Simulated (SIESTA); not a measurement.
# Cu2RhO2 in SIESTA: convergence with vacuum

Input of the first run (vacuum 6); the others differ in this setting and in those tied to it:

Contents of Cu2RhO2.fdf:

```
SystemName                      Cu2RhO2
SystemLabel                     Cu2RhO2
NumberOfSpecies                 3
NumberOfAtoms                   5
%block ChemicalSpeciesLabel
  1  29 Cu
  2   8 O
  3  45 Rh
%endblock ChemicalSpeciesLabel

LatticeConstant                 1.0 Ang
%block LatticeVectors
     3.0750008155     0.0000000000     0.0000000000
    -1.5375004078     2.6630288230     0.0000000000
     0.0000000000     0.0000000000    11.7217000000
%endblock LatticeVectors
AtomicCoordinatesFormat         Fractional
%block AtomicCoordinatesAndAtomicSpecies
     0.6666666667     0.3333333333     0.2559355725  1  Cu
     0.6666666667     0.3333333333     0.4184816289  2  O
     0.0000000000     0.0000000000     0.4999987203  3  Rh
     0.3333333333     0.6666666667     0.5815158117  2  O
     0.3333333333     0.6666666667     0.7440618682  1  Cu
%endblock AtomicCoordinatesAndAtomicSpecies

%block kgrid.MonkhorstPack
    8   0   0  0.0
    0   8   0  0.0
    0   0   1  0.0
%endblock kgrid.MonkhorstPack
XC.Functional                   GGA
XC.Authors                      PBE
PAO.BasisSize                   DZP
PAO.EnergyShift                 0.003 Ry
Mesh.Cutoff                     800 Ry
OccupationFunction              FD
ElectronicTemperature           0.05 eV
Slab.DipoleCorrection           vacuum
MaxSCFIterations                120
SCF.MustConverge                false
SCF.Mixer.Method                Pulay
SCF.Mixer.Weight                0.25
SCF.Mixer.History               8
SCF.DM.Tolerance                5.0e-05
SCF.H.Tolerance                 1.0e-03 eV
WriteForces                     true
Charge.Mulliken                 end
%block PAO.Basis
  Cu 5
  n=3 0 2
    2.369 0.000
  n=4 0 2
    7.268 0.000
  n=3 1 2
    2.657 0.000
  n=4 1 1
    7.268
  n=3 2 2
    4.927 0.000
  Rh 5
  n=4 0 2
    2.902 0.000
  n=5 0 2
    8.446 0.000
  n=4 1 2
    3.313 0.000
  n=5 1 1
    8.446
  n=4 2 2
    5.624 0.000
%endblock PAO.Basis
```

Potentials or basis: PseudoDojo 0.4 standard (PBE files), DZP (energy shift 0.003 Ry; two zetas on semicore shells).

Command:

```bash
$ siesta Cu2RhO2.fdf > Cu2RhO2.out 2>&1
```

Hardware: 1 thread of Arm Neoverse V1 (shared host).

```tsv
vacuum	energy less the tightest run, at zero smearing (meV/atom)	largest force (eV/Å)	SCF cycles	CPU time (s)	peak memory (GiB)
6	1.68	0.984	16	80	0.39
8	0.00	1.007	18	92	0.4
10	0.00	1.008	18	92	0.4
12	0.01	1.006	17	86	0.42
15	0.00	1.005	16	81	0.42
20	0.00	1.007	16	82	0.45
```

Against the tightest run, the energy stays within 1 meV/atom from 8 on; the largest force stays within 0.005 eV/Å from 8 on. The tightest run that finished is the yardstick and may itself not be fully converged.

Caveat, for the tightest run too: an odd number of electrons without spin polarisation forces a metal; a magnetic or distorted state may lie lower; the run has no spin polarisation.
